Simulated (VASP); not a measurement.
**AlAs: band structure with r2SCAN**

The system is AlAs.

```
As Al
1.0
     0.00000    2.83040    2.83040
     2.83040    0.00000    2.83040
     2.83040    2.83040    0.00000
As Al
1 1
Direct
  0.75000 0.75000 0.75000
  0.00000 0.00000 0.00000
```

```
Program                : VASP 6.6.1
Task                   : band structure
Functional             : r2SCAN
Potentials or basis    : VASP PAW PBE potentials, release 64 (As, Al)
Cutoff                 : 520 eV
k mesh                 : 6 × 6 × 6
Occupations            : gaussian, width 0.02 eV
Spin                   : spin-orbit coupling, no magnetisation
Ladder                 : gaps
Further INCAR settings : ALGO = Normal; EDIFF = 1e-06
```

```
Pressure                                              : 0.7 GPa
Valence electrons inside the program's atomic spheres : As 2.95; Al 0.78
```

It took 7.9 min on 2 MPI ranks on Intel(R) Xeon(R) Platinum 8488C (Sapphire Rapids), on a shared host, peak memory 0.33 GiB a rank.

Caveat: the PAW data sets were made with another functional, which shifts forces and pressure a little.
